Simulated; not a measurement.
Runs of the program on TiS2. Symmetry: P-3m1, No. 164, trigonal system. Conventional cell: a = 3.412 Å, b = 3.412 Å, c = 5.695 Å, α = 90.00°, β = 90.00°, γ = 120.00°. Around Ti (site symmetry -3m) lie 6 S at 2.43 Å. S (site symmetry 3m) has 3 Ti at 2.43 Å as nearest neighbours.

| potentials or basis | cutoff (eV) | basis error allowed | pressure (GPa) | largest force (eV/Å) |
| --- | --- | --- | --- | --- |
| all-electron LAPW, non-relativistic | 231 | 0.002 eV/atom | (a) | 0.25 |
| all-electron LAPW, scalar-relativistic | 230 | 0.002 eV/atom | -3.6 | 0.27 |
| all-electron LAPW, inner shells corrected to Dirac's equation | 230 | 0.002 eV/atom | -3.6 | 0.27 |
| all-electron PAW datasets made for the crystal | 300 | - | -3.6 | 0.27 |

Alike in all rows: task band structure; level PBEsol; no spin polarisation; cell as given; k mesh 9 × 9 × 5; smearing fermi-dirac 0.05 eV.

Question: Fill in the values left out.

Answer: (a) -3.4.

The runs don't all hold the same shells in valence.

Run times: 4 timed runs behind this (PBEsol band structure; inputs of 3 atoms) took 21 to 39 s of wall time each, on 2 threads of Intel Xeon at 2.5 GHz (Skylake/Cascade Lake). The hosts were shared, and the program was a development build.
